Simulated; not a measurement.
Input and command of a plane-wave DFT calculation:

```yaml
crystal:
  lattice:
    - [2.4514046952, -4.2171293125, 0.0014138812]
    - [2.4514046952, 4.2171293125, 0.0014138812]
    - [-1.6479586565, 0.0, 4.9549215523]
  atoms:
    - { symbol: W, position: [0.0056850332, 0.6692530048, 0.0084194429] }
    - { symbol: W, position: [0.3233949979, 0.3233949979, 0.9837582582] }
    - { symbol: W, position: [0.6692530048, 0.0056850332, 0.0084194429] }
    - { symbol: W, position: [0.5082270974, 0.5082270974, 0.5234533503] }
    - { symbol: "N", position: [0.9100351978, 0.9100351978, 0.7468392582] }
    - { symbol: "N", position: [0.2486296269, 0.5878083259, 0.7446797079] }
    - { symbol: "N", position: [0.5878083259, 0.2486296269, 0.7446797079] }
    - { symbol: "N", position: [0.4204150353, 0.7389470787, 0.2531797938] }
    - { symbol: "N", position: [0.0949416022, 0.0949416022, 0.2553912241] }
    - { symbol: "N", position: [0.7389470787, 0.4204150353, 0.2531797938] }
basis:
  ecutwfc: 420
kpoints:
  mp_grid: { grid: [8, 8, 8] }
hamiltonian:
  xc: pbesol
scf:
  occupations: { method: gaussian, width: 0.1 }
output:
  forces: true
  stress: true
  eigenvalues: true
relax:
  adjacent_minimum: "off"
  f_tol: 0.008
  max_steps: 50
  cell: { stress_tol: 0.08, p_target: 15.0 }
```

```bash
dft run input.yaml --threads 2 --pin off --max-ram 5120MiB --backend cpu --events-out ev --progress --plain --runs-dir out
```

Processor: AMD EPYC 9R45 96-Core Processor (Zen 5), 2 threads, on a host shared with other jobs.

Estimate time, memory and problem size.

About 78 s on 2 threads of AMD EPYC 9R45 96-Core Processor (Zen 5), with other jobs on the host, peak memory 0.89 GiB. It solves 53 bands at 150 k points (the mesh reduced by symmetry) with about 2005 plane waves (on the last cell), in 31 SCF iterations over 6 ionic steps.
